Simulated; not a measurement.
Runs of the program on InSe. It takes space group R3m (No. 160, trigonal). The conventional cell has a = 4.000 Å, b = 4.000 Å, c = 25.320 Å, α = 90.00°, β = 90.00°, γ = 120.00°. In (site symmetry 3m) has 3 Se at 2.63 Å and 1 In at 2.82 Å as nearest neighbours. In (site symmetry 3m) is surrounded by 3 Se at 2.64 Å and 1 In at 2.82 Å. Se (site symmetry 3m) has 3 In at 2.63 Å as nearest neighbours. Se (site symmetry 3m) has 3 In at 2.64 Å as nearest neighbours.

| task | level | potentials or basis | spin | fixed moment (μB) | cell | k mesh | cutoff (eV) | smearing | search for lower states | empty bands summed for spectra up to | optics k mesh | broadening | sphere radius (all atoms) | basis error allowed | other keys | gap on the mesh (eV) | pressure (GPa) | moment (μB) | largest force (eV/Å) |
| --- | --- | --- | --- | --- | --- | --- | --- | --- | --- | --- | --- | --- | --- | --- | --- | --- | --- | --- | --- |
| band structure | r2SCAN | all-electron LAPW, scalar-relativistic | collinear, antiferromagnetic start | - | volume scaled by 0.88 | 8 × 8 × 8 | 304 | gaussian 0.01 eV | off | - | - | - | - | 0.001 eV/atom | - | 1.33 | 10.8 | 0.00 | 1.21 |
| single point | r2SCAN+D3(BJ) | all-electron LAPW, scalar-relativistic | off | - | volume scaled by 1.25 | 8 × 8 × 8 | 225 | tetrahedron | - | - | - | - | - | 0.001 eV/atom | - | 0.31 | -6.9 | - | 1.23 |
| density of states | r2SCAN | all-electron LAPW, Dirac moment of small components | collinear, ferromagnetic start | - | as given | 8 × 8 × 8 | 251 | fermi-dirac 0.1 eV | - | - | - | - | - | 0.002 eV/atom | - | 0.88 | 1.1 | 0.00 | (b) |
| projected density of states | PBE-LYP | all-electron LAPW, scalar-relativistic | off | - | volume scaled by 1.25 | 8 × 8 × 8 | 244 | fixed | - | - | - | - | - | 0.0005 eV/atom | - | 0.09 | -2.8 | - | 0.83 |
| optical spectrum | revPBE | all-electron LAPW, scalar-relativistic | collinear, ferrimagnetic start | - | volume scaled by 0.96 | 8 × 8 × 8 | 305 | fermi-dirac 0.01 eV | off | 6 eV | 8 × 8 × 8 | 0.2 eV | - | 0.0005 eV/atom | - | 0.66 | - | 0.00 | - |
| projected density of states | PBEsol+D3(BJ) | all-electron LAPW, point nuclei | non-collinear, ferrimagnetic start | - | as given | 6 × 6 × 6 | 610 | fermi-dirac 0.1 eV | - | - | - | - | 0.922 Å | 0.002 eV/atom | hamiltonian.pseudopotentials.lapw.muffin_tin_radii = 0.922 | 0.35 | -1.4 | 0.00 | 0.29 |
| band structure | PBEsol-PBE | all-electron LAPW, scalar-relativistic | off | - | as given | 8 × 8 × 8 | 273 | tetrahedron | - | - | - | - | - | 0.001 eV/atom | - | 0.38 | -0.3 | - | 0.30 |
| band structure | PBEsol+D3(BJ)+ATM | all-electron PAW datasets made for the crystal | collinear, program default start, total moment locked | 0.0 | volume scaled by 1.25 | 8 × 8 × 8 | 240 | gaussian 0.1 eV | off | - | - | - | - | - | - | - | - | - | (a) |

**Question.** Estimate the missing entries.

**Answer.** (a) 1.15; (b) 0.24.

Caveats: spin-orbit coupling is left out, which moves the levels of the heavy elements (some runs); the starting moments weren't kept (some runs); with tetrahedron occupations forces and stress needn't match the slope of the energy (some runs); the dispersion damping was fitted for another functional or another form of the correction (some runs); local fields are left out (some runs); spectra need much finer meshes, so this one isn't converged (some runs); independent-particle spectra lack excitons (some runs).

A k mesh can miss the band edges, and the runs leave out spin-orbit coupling on In, Se.

The runs don't all hold the same shells in valence.

Runs at the PBE level aren't shown here.

Timing: 8 timed runs behind this (inputs of 4 atoms) took 38 s to 18 min of wall time each (median 2.8 min), on 2 threads of Arm Neoverse V2. Of these: r2SCAN+D3(BJ) single point, 79 s; PBEsol-PBE band structure, 1.7 min; r2SCAN band structure, 4.5 min. Launch command: `dft run input.yaml --threads 2 --pin off --max-ram 6144MiB --backend cpu --events-out ev --progress --plain --runs-dir out`. The times give a sense of scale, and aren't a controlled comparison. The hosts were shared, and the program was a development build.
